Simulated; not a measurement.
Crystal: CrAgS2.

```xyz
4
Lattice="1.7487 1.0096 6.8270 -1.7487 1.0096 6.8270 0.0000 -2.0192 6.8270" Properties=species:S:1:pos:R:3 pbc="T T T"
Ag    0.0000    0.0000   17.2860
Cr    0.0000    0.0000    0.0000
S     0.0000    0.0000    5.4459
S     0.0000    0.0000   14.9245
```

```yaml
Program: an electronic-structure code
Task: relaxation of cell and atoms
Functional: PBE
Dispersion: D3(BJ)
Potentials_or_basis: built-in PAW
Cutoff: "420 eV (not typed: the program's choice for these potentials)"
k_mesh: 9 × 9 × 9
Occupations: fermi-dirac, width 0.05 eV
Spin: collinear spin, ferromagnetic start
Starting_moments: "[0.0, 3.0, 0.0, 0.0] μB"
```

At the start: volume 18.08 Å³/atom.

Task: Where does the relaxation end?

Result: It ends after 5 steps and the volume is 17.67 Å³/atom (-2.3 %); space group R3m (No. 160, to 0.05 Å); moment 3.00 μB per cell.

Step by step:
| step | energy change (eV) | largest force (eV/Å) | volume (Å³) |
| --- | --- | --- | --- |
| 1 | 0.0000 | 0.5462 | 72.32 |
| 2 | -0.0273 | 0.1283 | 70.97 |
| 3 | -0.0288 | 0.0267 | 70.63 |
| 4 | -0.0288 | 0.0042 | 70.68 |
| 5 | -0.0284 | 0.0043 | 70.68 |

Final structure:
```
CELL_PARAMETERS angstrom
1.73930 1.00419 6.74474
-1.73930 1.00419 6.74474
0.00000 -2.00837 6.74474
ATOMIC_POSITIONS crystal
Ag 0.84567 0.84567 0.84567
Cr 0.99925 0.99925 0.99925
S 0.26636 0.26636 0.26636
S 0.72732 0.72732 0.72732
```

Caveat: the plane-wave basis is chosen anew once the cell has moved, so the energies of steps on either side of that aren't comparable; a cell with one magnetic atom can't hold antiferromagnetic order, which such compounds often take.

Timing: the PBE+D3(BJ) cell relaxation behind this (4 atoms in its input) took 48 s of wall time on 2 threads of Intel Xeon 6975P-C (Granite Rapids), with a peak memory of 0.69 GiB. The command was `dft run input.yaml --threads 2 --pin off --max-ram 5632MiB --backend cpu --events-out ev --progress --plain --runs-dir out`. The host was shared with other jobs. The program was a development build.
